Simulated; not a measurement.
# Na2H4Pt: the cell at several levels of theory, part 2 of 2

Plane waves.

## 3. r2SCAN: cell and atoms

Start: the result of step 2.

input.yaml

```yaml
crystal:
  lattice:
    - [-2.6390829841, 2.6390829841, 3.3664935334]
    - [2.6390829841, -2.6390829841, 3.3664935334]
    - [2.6390829841, 2.6390829841, -3.3664935334]
  atoms:
    - { symbol: Na, position: [0.75, 0.25, 0.5] }
    - { symbol: Na, position: [0.25, 0.75, 0.5] }
    - { symbol: H, position: [0.2217732071, 0.2217732071, 0.4435464142] }
    - { symbol: H, position: [0.2217732071, 0.7782267929, 0.0] }
    - { symbol: H, position: [0.7782267929, 0.7782267929, 0.5564535858] }
    - { symbol: H, position: [0.7782267929, 0.2217732071, 0.0] }
    - { symbol: Pt, position: [0.0, 0.0, 0.0] }
kpoints:
  mp_grid: { grid: [6, 6, 6] }
hamiltonian:
  xc: r2scan
scf:
  occupations: { method: fermi_dirac, width: 0.02 }
relax:
  f_tol: 0.005
  cell: {}
output:
  write_density: true
  write_potential: true
  elf: true
  volumetric_format: npy
```

The run is started by

```bash
> dft run input.yaml --threads 2 --pin off --max-ram 20275MiB --backend cpu --events-out ev --progress --plain --runs-dir out
```

The program printed:

```text
Engine: dft, x86_64-unknown-linux-gnu
Pseudopotentials: kind: paw
Pseudopotential: Na, paw, valence charge 9, recommended cutoff 500 eV (meta_gga), Na.paw
Pseudopotential: H, paw, valence charge 1, recommended cutoff 500 eV (meta_gga), H.paw
Pseudopotential: Pt, paw, valence charge 18, recommended cutoff 500 eV (meta_gga), Pt.paw
Functional definition: r2SCAN
  parameter k0 = 0.174
  parameter k1 = 0.065
  parameter a1 = 4.9479
  exchange = r2scan_x(k0 = k0, k1 = k1, a1 = a1)
  correlation = r2scan_c
Crystal: 7 atoms, lattice volume = 93.787 Å³
Basis set: ecut = 500 eV, 2421 PW (Γ), exchange–correlation on 160×160×160 points (64 copies of the dense FFT grid, shifted against one another)
Bands: 27, of which v1, the nominal top of the filled ones, is band 20 counted from 1 (19 counted from 0)
Symmetry: 16 space group operations
Space group: I4/mmm (ITA 139), of the structure as read, at distance tolerance 4.5e-5 Å
k-points: 30 of 216
Non-local potential: Na, projectors of the file, l = 0: 3, l = 1: 2, l = 2: 1
Non-local potential: H, projectors of the file, l = 0: 2, l = 1: 1
Non-local potential: Pt, projectors of the file, l = 0: 3, l = 1: 2, l = 2: 2, l = 3: 1
PAW form: soft (Blöchl's): semilocal exchange-correlation on the pseudo side does not see the compensation charge
PAW frozen core: Na, regenerated for the run's functional (the file was generated under x = pbe(κ = 0.804, μ = 0.2195149727645171), c = pbe(β = 0.06672455060314922))
PAW frozen core: Pt, regenerated for the run's functional (the file was generated under x = pbe(κ = 0.804, μ = 0.2195149727645171), c = pbe(β = 0.06672455060314922))
PAW one-centre angular grid: Na, 302 points (default); XC on 339 of its mesh's 2595 points in the sphere
PAW one-centre angular grid: H, 302 points (default); XC on 160 Gauss nodes
PAW one-centre angular grid: Pt, 590 points (default); XC on 160 Gauss nodes
Initial density: superposition of atomic densities (neutral atoms: chi_scale 0, normalization atom), corrected by the library's trained network
Initial wavefunctions: pseudopotential atomic-orbital guess
Functional: x = r2scan, c = r2scan; τ floored in thin density (d = 2e-4 eV/Å³)
SCF iter   1: F=—  HF=-15580.949046 eV  |F-HF|=—  |Δ(HF+E_count)|=         —  Δρ=7.40e-3  dr2=4.26e-2  dr2_τ=6.89e-2  ethr=1.77e-3  ⟨swp⟩=6.1  Hψ=3477  notcnv=0
preconditioner: auto → none  [insulator: Δε(μ)=2.627 eV  Ē_g=10.091 eV  σ=0.020 eV  W_gap=1.00  n_scr=14 (ndim 8)  ℏωp=15.3 eV  f_vac=0.108  D(μ)=0.00/eV (n_scr^D=0)  ε∞_Penn≈3.3]
SCF iter   2: F=—  HF=-15580.924338 eV  |F-HF|=—  |Δ(HF+E_count)|=   2.47e-2  Δρ=4.48e-3  dr2=2.22e-2  dr2_τ=4.82e-3  ethr=1.06e-4  ⟨swp⟩=2.6  Hψ=1653  notcnv=0  defer=69
SCF iter   3: F=—  HF=-15580.920471 eV  |F-HF|=—  |Δ(HF+E_count)|=   3.87e-3  Δρ=1.72e-3  dr2=1.90e-3  dr2_τ=4.34e-4  ethr=5.55e-5  ⟨swp⟩=2.0  Hψ=1122  notcnv=0  defer=69
SCF iter   4: F=—  HF=-15580.920453 eV  |F-HF|=—  |Δ(HF+E_count)|=   1.88e-5  Δρ=6.05e-4  dr2=1.04e-4  dr2_τ=2.53e-5  ethr=4.75e-6  ⟨swp⟩=2.4  Hψ=1214  notcnv=0  defer=69
SCF iter   5: F=—  HF=-15580.920532 eV  |F-HF|=—  |Δ(HF+E_count)|=   7.90e-5  Δρ=1.41e-4  dr2=4.65e-6  dr2_τ=1.33e-6  ethr=2.60e-7  ⟨swp⟩=2.0  Hψ=1222  notcnv=0  defer=69
SCF iter   6: F=—  HF=-15580.920533 eV  |F-HF|=—  |Δ(HF+E_count)|=   1.11e-6  Δρ=1.00e-5  dr2=3.09e-8  dr2_τ=1.51e-8  ethr=2.50e-10  ⟨swp⟩=7.0  Hψ=5008  notcnv=0
SCF iter   7: F=-15580.920533 eV  HF=-15580.920533 eV  |F-HF|=1.36e-9  |Δ(HF+E_count)|=   5.40e-8  Δρ=1.35e-6  dr2=5.08e-10  dr2_τ=2.77e-10  ethr=7.71e-11  ⟨swp⟩=5.3  Hψ=4298  notcnv=0
SCF 1 converged in 7 iterations: F = -15580.920533 eV  dr2 = 5.08e-10
relax step   1: F+E_penalty+E_count = -15580.92053277 eV  Δ(F+E_penalty+E_count) = +0.000e0 eV  max|allowed force component| = 1.149e-1 eV/Å  Δτ_max = 0.0000 Å  P = -1.579 GPa  Ω = 93.787 Å³  (7 SCF iters, dr2 threshold 1.00e-7 eV, accepted)
Crystal: 7 atoms, lattice volume = 89.666 Å³
Basis set: ecut = 500 eV, 2253 PW (Γ), exchange–correlation on 160×160×160 points (64 copies of the dense FFT grid, shifted against one another)
Initial density: handed on by an earlier stage of this run
Initial wavefunctions: those handed on with the density
iter 1 solved again at ethr=6.88e-5 eV; its pass at ethr=3.10e-3 eV (dr2=2.75e-2 eV) is discarded
SCF iter   1: F=—  HF=-15580.852536 eV  |F-HF|=—  |Δ(HF+E_count)|=         —  Δρ=4.91e-3  dr2=2.87e-2  dr2_τ=6.70e-2  ethr=6.88e-5  ⟨swp⟩=2.2  Hψ=3949  notcnv=0
preconditioner: auto → none  [insulator: Δε(μ)=2.477 eV  Ē_g=10.283 eV  σ=0.020 eV  W_gap=1.00  n_scr=14 (ndim 8)  ℏωp=15.7 eV  f_vac=0.093  D(μ)=0.00/eV (n_scr^D=0)  ε∞_Penn≈3.3]
SCF iter   2: F=—  HF=-15580.941013 eV  |F-HF|=—  |Δ(HF+E_count)|=   8.85e-2  Δρ=3.80e-3  dr2=1.73e-2  dr2_τ=3.97e-3  ethr=6.88e-5  ⟨swp⟩=3.0  Hψ=1777  notcnv=0
SCF iter   3: F=—  HF=-15580.937143 eV  |F-HF|=—  |Δ(HF+E_count)|=   3.87e-3  Δρ=1.25e-3  dr2=9.04e-4  dr2_τ=8.08e-5  ethr=4.33e-5  ⟨swp⟩=2.0  Hψ=1251  notcnv=0  defer=1
SCF iter   4: F=—  HF=-15580.937173 eV  |F-HF|=—  |Δ(HF+E_count)|=   2.99e-5  Δρ=2.50e-4  dr2=4.67e-5  dr2_τ=7.17e-6  ethr=2.26e-6  ⟨swp⟩=3.0  Hψ=1776  notcnv=0  defer=64
SCF iter   5: F=—  HF=-15580.937167 eV  |F-HF|=—  |Δ(HF+E_count)|=   5.74e-6  Δρ=1.11e-4  dr2=8.21e-6  dr2_τ=5.62e-7  ethr=1.17e-7  ⟨swp⟩=2.1  Hψ=1317  notcnv=0  defer=64
SCF iter   6: F=-15580.937166 eV  HF=-15580.937166 eV  |F-HF|=5.51e-8  |Δ(HF+E_count)|=   9.36e-7  Δρ=1.15e-5  dr2=5.62e-8  dr2_τ=1.64e-8  ethr=1.75e-9  ⟨swp⟩=7.1  Hψ=4960  notcnv=0
SCF 2 converged in 6 iterations: F = -15580.937166 eV  dr2 = 5.62e-8
relax step   2: F+E_penalty+E_count = -15580.93716602 eV  Δ(F+E_penalty+E_count) = -1.663e-2 eV  max|allowed force component| = 3.484e-2 eV/Å  Δτ_max = 0.0094 Å  P = +0.249 GPa  Ω = 89.666 Å³  energy of the carried Pulay correction = +9.559e-4 eV  (6 SCF iters, dr2 threshold 7.00e-7 eV, accepted)
Crystal: 7 atoms, lattice volume = 89.901 Å³
Basis set: ecut = 500 eV, 2261 PW (Γ), exchange–correlation on 160×160×160 points (64 copies of the dense FFT grid, shifted against one another)
iter 1 solved again at ethr=1.44e-7 eV; its pass at ethr=3.10e-3 eV (dr2=5.75e-5 eV) is discarded
SCF iter   1: F=—  HF=-15580.937138 eV  |F-HF|=—  |Δ(HF+E_count)|=         —  Δρ=3.19e-4  dr2=7.40e-5  dr2_τ=3.59e-4  ethr=1.44e-7  ⟨swp⟩=2.0  Hψ=3900  notcnv=0
preconditioner: auto → none  [insulator: Δε(μ)=2.558 eV  Ē_g=10.266 eV  σ=0.020 eV  W_gap=1.00  n_scr=14 (ndim 8)  ℏωp=15.7 eV  f_vac=0.103  D(μ)=0.00/eV (n_scr^D=0)  ε∞_Penn≈3.3]
SCF iter   2: F=—  HF=-15580.937471 eV  |F-HF|=—  |Δ(HF+E_count)|=   3.34e-4  Δρ=1.77e-4  dr2=2.69e-5  dr2_τ=5.84e-6  ethr=1.44e-7  ⟨swp⟩=2.0  Hψ=1410  notcnv=0
SCF iter   3: F=—  HF=-15580.937467 eV  |F-HF|=—  |Δ(HF+E_count)|=   4.03e-6  Δρ=8.84e-5  dr2=6.39e-6  dr2_τ=8.88e-7  ethr=6.73e-8  ⟨swp⟩=2.0  Hψ=1043  notcnv=0
SCF iter   4: F=—  HF=-15580.937466 eV  |F-HF|=—  |Δ(HF+E_count)|=   8.57e-7  Δρ=3.39e-5  dr2=6.22e-7  dr2_τ=6.81e-8  ethr=1.60e-8  ⟨swp⟩=2.3  Hψ=998  notcnv=0
SCF iter   5: F=-15580.937466 eV  HF=-15580.937466 eV  |F-HF|=9.79e-10  |Δ(HF+E_count)|=   1.09e-8  Δρ=1.02e-5  dr2=4.27e-8  dr2_τ=4.99e-9  ethr=8.19e-10  ⟨swp⟩=8.0  Hψ=4375  notcnv=0
SCF 3 converged in 5 iterations: F = -15580.937466 eV  dr2 = 4.27e-8
relax step   3: F+E_penalty+E_count = -15580.93746615 eV  Δ(F+E_penalty+E_count) = -3.001e-4 eV  max|allowed force component| = 3.008e-3 eV/Å  Δτ_max = 0.0012 Å  P = -0.015 GPa  Ω = 89.901 Å³  energy of the carried Pulay correction = +9.003e-4 eV  (5 SCF iters, dr2 threshold 3.28e-7 eV, accepted)
Initial wavefunctions: pseudopotential atomic-orbital guess (no wavefunctions were taken with the density)
iter 1 solved again at ethr=8.60e-8 eV; its pass at ethr=3.10e-3 eV (dr2=3.44e-5 eV) is discarded
SCF iter   1: F=—  HF=-15580.936656 eV  |F-HF|=—  |Δ(HF+E_count)|=         —  Δρ=6.38e-5  dr2=4.40e-7  dr2_τ=3.36e-6  ethr=8.60e-8  ⟨swp⟩=3.2  Hψ=5440  notcnv=0
preconditioner: auto → none  [insulator: Δε(μ)=2.554 eV  Ē_g=10.268 eV  σ=0.020 eV  W_gap=1.00  n_scr=14 (ndim 8)  ℏωp=15.7 eV  f_vac=0.102  D(μ)=0.00/eV (n_scr^D=0)  ε∞_Penn≈3.3]
SCF iter   2: F=—  HF=-15580.936661 eV  |F-HF|=—  |Δ(HF+E_count)|=   5.51e-6  Δρ=3.13e-5  dr2=1.10e-7  dr2_τ=1.30e-7  ethr=1.10e-9  ⟨swp⟩=2.0  Hψ=1410  notcnv=0
SCF iter   3: F=—  HF=-15580.936662 eV  |F-HF|=—  |Δ(HF+E_count)|=   4.21e-7  Δρ=1.16e-5  dr2=1.47e-7  dr2_τ=2.69e-8  ethr=2.76e-10  ⟨swp⟩=2.0  Hψ=1050  notcnv=0
SCF iter   4: F=—  HF=-15580.936662 eV  |F-HF|=—  |Δ(HF+E_count)|=   1.57e-8  Δρ=2.50e-6  dr2=1.05e-9  dr2_τ=1.17e-9  ethr=2.76e-10  ⟨swp⟩=2.0  Hψ=1049  notcnv=0
SCF iter   5: F=-15580.936662 eV  HF=-15580.936662 eV  |F-HF|=2.73e-11  |Δ(HF+E_count)|=   3.46e-9  Δρ=2.52e-7  dr2=1.63e-11  dr2_τ=1.26e-11  ethr=1.00e-12  ⟨swp⟩=5.0  Hψ=4308  notcnv=0
SCF 4 converged in 5 iterations: F = -15580.936662 eV  dr2 = 1.63e-11
relax step   4: F+E_penalty+E_count = -15580.93666178 eV  Δ(F+E_penalty+E_count) = +8.044e-4 eV  max|allowed force component| = 2.835e-3 eV/Å  Δτ_max = 0.0000 Å  P = -0.023 GPa  Ω = 89.901 Å³  stress off target by 2.82e-2 GPa  SCF on the basis re-selected at this cell (its energy is not comparable with the rows above)  (5 SCF iters)
basis re-selected at this cell: Δ(F+E_penalty+E_count) = +8.044e-4 eV, ΔP = -0.008 GPa vs the last step (what re-selecting the basis moved, of the pressure what is left beyond the Pulay correction that the steps carried, after the strain that the cell walked since its last selection, with what the two solves' SCF thresholds leave and, on support functions, any second-order correction that the steps lacked; it is no measure of the basis error at this ecutwfc). This SCF's stress stands 2.82e-2 GPa from its target on what of the cell is left free (relax.cell.stress_tol is 5.00e-2 GPa) and its largest allowed force component is 2.83e-3 eV/Å (relax.f_tol is 5.00e-3 eV/Å): within both
SCF converged after 5 iterations
Free energy (F): -15580.936662 eV
Harris-Foulkes:  -15580.936662 eV  (|F-HF|=2.73e-11)
Internal energy: -15580.936662 eV  (E = F + TS)
E sigma→0 (E₀):  -15580.936662 eV
Fermi energy:    4.059174 eV
--- Per-component energies (eV) ---
  E_band       = -907.314055
  E_kinetic    = 936.638513
  E_local      = -5649.879217  (includes V_loc(G=0)·N_el)
  E_nonlocal   = 436.930674
  E_hartree    = 2121.475550
  E_xc         = -361.960736
  E_vxc        = -502.649584  (∫ρ·V_xc dr)
  E_paw        = -10017.001928  (= ΣΔE_a)
  E_vpaw       = -406.121297  (= ΣTr[D̂ρ^β])
  E_aug_tail   = -0.001381  (compensation charges beyond the density's cutoff)
  E_vtau       = 34.817305  (kinetic-family band-sum trace: ∫τ·v_τ [+ j·A + Jᵃ·Aᵃ] dr)
  E_ewald      = -3046.854107
  E_core_change = -0.284029  (= ΣΔE_core)
  E_smearing   = -0.000000  (= −TS)
  E_closure    = 0.000000  (closes the sum)
  Σ components = -15580.936662   (vs F -15580.936662, Δ=0.00e0)
--- Forces (eV/Å), atoms counted from 1 ---
  atom   1  Na    -0.00000000     0.00000000     0.00000000
  atom   2  Na     0.00000000    -0.00000000     0.00000000
  atom   3  H     -0.00283493    -0.00283493     0.00000000
  atom   4  H      0.00283493    -0.00283493     0.00000000
  atom   5  H      0.00283493     0.00283493     0.00000000
  atom   6  H     -0.00283493     0.00283493     0.00000000
  atom   7  Pt    -0.00000000     0.00000000    -0.00000000
  max |Σ_I F_I| component: 8.67e-19 eV/Å
--- Stress (GPa, compression-positive) ---
       -0.028195       0.000000      -0.000000
        0.000000      -0.028195      -0.000000
        0.000000      -0.000000      -0.013589
  P = ⅓ Tr σ = -0.0233 GPa (-0.233 kbar)
--- Band table (eV; the first three rows and the last of 30) ---
  k-point 0: bands = ["-95.4391", "-49.3790", "-49.3746", "-49.2557", "-49.2557", "-48.6754", "-19.8210", "-19.8041", "-19.8041", "-19.7908", "-19.7908", "-19.7651", "-3.3784", "-1.7390", "1.5124", "1.9655", "1.9655", "2.1321", "2.1321", "2.1531", "9.7994", "9.8443", "9.9987", "11.7425", "12.3522", "12.3522", "12.4622"]
  k-point 1: bands = ["-95.4391", "-49.3797", "-49.3748", "-49.2557", "-49.2548", "-48.6754", "-19.8219", "-19.8045", "-19.7987", "-19.7975", "-19.7905", "-19.7647", "-3.1550", "-1.7863", "1.4794", "1.5111", "1.9334", "2.0238", "2.0615", "2.5593", "8.8318", "8.9366", "10.5638", "11.8846", "12.0919", "12.5504", "12.7569"]
  k-point 2: bands = ["-95.4390", "-49.3811", "-49.3751", "-49.2557", "-49.2530", "-48.6755", "-19.8237", "-19.8108", "-19.8052", "-19.7898", "-19.7879", "-19.7639", "-2.6200", "-1.8808", "0.8677", "1.5492", "1.8693", "1.8806", "2.1523", "2.5611", "7.4156", "7.8938", "11.2462", "11.7794", "13.0939", "13.7473", "13.8053"]
  k-point 29: bands = ["-95.4391", "-49.3775", "-49.3764", "-49.2558", "-49.2558", "-48.6750", "-19.8312", "-19.8130", "-19.8130", "-19.7847", "-19.7847", "-19.7613", "-2.5674", "-1.5530", "1.3331", "1.3798", "1.3798", "2.2183", "2.2183", "2.7339", "5.3163", "7.7355", "9.9623", "10.8541", "14.1900", "14.1900", "14.3678"]
--- Relaxed structure (3 steps of the walk, 3 accepted, 1 SCFs on fresh bases) ---
  F+E_penalty+E_count = -15580.93666178 eV   max|allowed force component| = 2.835e-3 eV/Å   (the final SCF, on the basis selected at the relaxed cell)
  cell:  # Å, volume = 89.9012 Å³
    - [-2.604101574507308, 2.604101574507308, 3.3142851760358534]
    - [2.604101574507308, -2.604101574507308, 3.3142851760358534]
    - [2.604101574507308, 2.604101574507308, -3.3142851760358534]
  atoms:
    - { symbol: Na, position: [0.75, 0.25, 0.5] }
    - { symbol: Na, position: [0.25, 0.75, 0.5] }
    - { symbol: H, position: [0.22320156996225626, 0.22320156996225626, 0.4464031399245125] }
    - { symbol: H, position: [0.22320156996225626, 0.7767984300377437, 0.0] }
    - { symbol: H, position: [0.7767984300377436, 0.7767984300377436, 0.5535968600754875] }
    - { symbol: H, position: [0.7767984300377437, 0.22320156996225626, 0.0] }
    - { symbol: Pt, position: [-2.9344667366268283e-21, 4.401700104940231e-20, 4.108253431277548e-20] }
```

Run time: 13 s. Hardware: 2 threads of AMD EPYC 7R13 (Zen 3), shared host; peak memory 0.92 GiB.

Step by step:

```csv
step,energy change (meV/atom),largest force (eV/Å),pressure (GPa),volume (Å³/atom)
1,0.0,0.1149,-1.58,13.398
2,-2.4,0.0348,0.25,12.809
3,-2.4,0.0030,-0.02,12.843
4,-2.3,0.0028,-0.02,12.843
```

Step 4 solves the same cell on a plane-wave basis chosen anew, so the energy can jump there without a move.

The table lists every geometry solved, with passes on a fresh basis, whose energies don't compare exactly with the rows above.

|  | before | after | change |
| --- | --- | --- | --- |
| a (Å) | 5.278 | 5.208 | -1.33 % |
| c (Å) | 6.733 | 6.629 | -1.55 % |
| volume (Å³/atom) | 13.398 | 12.843 | -4.14 % |
| shortest distance (Å) | 1.655 | 1.644 | -0.69 % |
| space group | I4/mmm | I4/mmm | same |

## 4. Results

What follows sums up all 2 parts.

```
 level  a (Å)  c (Å)  volume (Å³/atom)  space group  SCF geometries
   PBE  5.278  6.733            13.398       I4/mmm               5
r2SCAN  5.208  6.629            12.843       I4/mmm               4
```

From the start to the first minimum the volume moved by -0.7 %. The volume runs from r2SCAN (least) to PBE (most), a spread of 4.3 %, or 1.4 % in length if all axes shared it alike.
